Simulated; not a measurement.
Mo2N:

```xyz
3
Lattice="1.4408 0.8318 5.0021 -1.4408 0.8318 5.0021 0.0000 -1.6637 5.0021" Properties=species:S:1:pos:R:3 pbc="T T T"
Mo    0.0000    0.0000   11.3614
Mo    0.0000    0.0000    3.6449
N     0.0000    0.0000    0.0000
```

The cell comes from a database or a generator and needn't be the stable form of this composition.

* Program: an electronic-structure code
* Task: single point
* Functional: PBEsol
* Potentials or basis: all-electron LAPW, scalar-relativistic
* Cutoff: 336 eV (chosen from the basis error)
* Basis error allowed: 0.001 eV/atom
* k mesh: 11 × 11 × 11
* Occupations: fermi-dirac, width 0.05 eV
* Spin: no spin polarisation

On this cell: pressure -7.0 GPa; largest force 0.280 eV/Å; band gap on the k mesh none (metal or under the smearing width).

The same run follows on a disturbed copy (atoms moved at random, drawn with an rms of 0.05 Å):

```
CELL_PARAMETERS angstrom
1.44078 0.83184 5.00210
-1.44078 0.83184 5.00210
0.00000 -1.66367 5.00210
ATOMIC_POSITIONS crystal
Mo 0.75799 0.75760 0.75406
Mo 0.23662 0.23205 0.26115
N 0.01008 0.98800 0.00555
```

**Question.** What does the disturbed cell give?

**Answer.** The energy (extrapolated to zero smearing) moves by +2.6 meV/atom; pressure -6.5 GPa; largest force 0.387 eV/Å; band gap on the k mesh none (metal or under the smearing width).

Forces on the atoms (eV/Å):
```
Mo   0.118 -0.128  0.124
Mo   0.058  0.174  0.217
N   -0.176 -0.047 -0.342
```

Stress tensor (GPa, compression positive):
```
-6.04  0.24  0.30
 0.24 -4.08 -1.21
 0.30 -1.21 -9.36
```

Of two timed runs behind this (PBEsol single point; inputs of 3 atoms), the shorter took 40 s of wall time and the longer 6.2 min, on 2 threads of Arm Neoverse V2. Launch command: `dft run input.yaml --threads 2 --pin off --max-ram 8192MiB --backend cpu --events-out ev --progress --plain --runs-dir out`. The hosts were shared with other jobs. The program was a development build.
